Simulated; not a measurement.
ZrO2: random displacements

Theory: DFT PBE, scalar-relativistic, plane waves, PAW. Cutoff 420 eV, Γ-centred 6×6×4 k-points, Gaussian smearing of 0.05 eV. No spin polarisation. Energies are free energies at this smearing, counted from the undisturbed cell; pressure is positive in compression.

Reference structure (relaxed at this level; this form isn't the usual structure):

```yaml
crystal:
  lattice:
    - [3.62107, 0.00000, 0.00000]
    - [0.00000, 3.62107, 0.00000]
    - [0.00000, 0.00000, 5.28246]
  atoms:
    - { symbol: Zr, position: [0.00000, 0.00000, 0.00000] }
    - { symbol: Zr, position: [0.50000, 0.50000, 0.50000] }
    - { symbol: O, position: [0.00000, 0.50000, 0.19279] }
    - { symbol: O, position: [0.00000, 0.50000, 0.69279] }
    - { symbol: O, position: [0.50000, 0.00000, 0.30721] }
    - { symbol: O, position: [0.50000, 0.00000, 0.80721] }
```

The atoms are displaced (Å, in the unstrained cell):

| atom | ux | uy | uz |
| --- | --- | --- | --- |
| Zr1 | -0.176 | 0.123 | -0.204 |
| Zr2 | -0.055 | -0.547 | 0.419 |
| O3 | -0.124 | 0.093 | -0.044 |
| O4 | 0.397 | 0.100 | -0.069 |
| O5 | -0.176 | 0.243 | -0.325 |
| O6 | 0.134 | -0.012 | 0.223 |

The cell is not strained.

Task: What are the energy change, the stress and the forces?

Result: ΔE = 1704.6 meV/atom; stress (xx, yy, zz, yz, xz, xy; compression positive) (118.11, 21.50, 26.68, -2.72, 10.25, -17.86) GPa; gap on the mesh 0.37 eV.
```tsv
atom	Fx (eV/Å)	Fy	Fz
Zr1	14.65	-0.24	14.71
Zr2	13.76	-1.81	-14.52
O3	-0.74	0.64	-2.39
O4	-14.76	4.94	5.05
O5	0.18	-0.30	4.52
O6	-13.10	-3.22	-7.37
```

Cost: 1 run of about 0.25 core-minutes, on Arm Neoverse V1 (shared hosts).